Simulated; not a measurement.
BiO: the effect of functional

BiO:

```
Bi O
1.0
     1.99990    1.15464    3.12233
    -1.99990    1.15464    3.12233
     0.00000   -2.30928    3.12233
Bi O
1 1
Direct
  0.00727 0.00727 0.00727
  0.26773 0.26773 0.26773
```

The cell comes from a database or a generator and needn't be the stable form of this composition.

Alike in all runs:

- Program: an electronic-structure code
- Task: single point
- Potentials or basis: all-electron PAW datasets made for the crystal
- k mesh: 6 × 6 × 6
- Occupations: fermi-dirac, width 0.05 eV
- Spin: no spin polarisation

```tsv
functional	cutoff	pressure (GPa)	largest force (eV/Å)
PBEsol	280 eV (chosen from the basis error)	-2.8	0.07
HSE06	310 eV (chosen from the basis error)	?	?
PBE0	310 eV (chosen from the basis error)	-2.7	0.07
```

Q: What does the run with functional HSE06 give?

A: Pressure -2.6 GPa; largest force 0.05 eV/Å.

Caveats: the k mesh is thin for a metal, which can move the energy by tens of meV per atom; an odd number of electrons without spin polarisation forces a metal; a magnetic or distorted state may lie lower.

The runs don't all hold the same shells in valence.

Wall time of the runs with 2 atoms in the input: PBEsol single point, 5 s; HSE06 single point, 4.7 min; PBE0 single point, 5.2 min. They ran on 2 threads of Arm Neoverse V2. The times give a sense of scale, and aren't a controlled comparison. The hosts were shared with other jobs. The program was a development build.
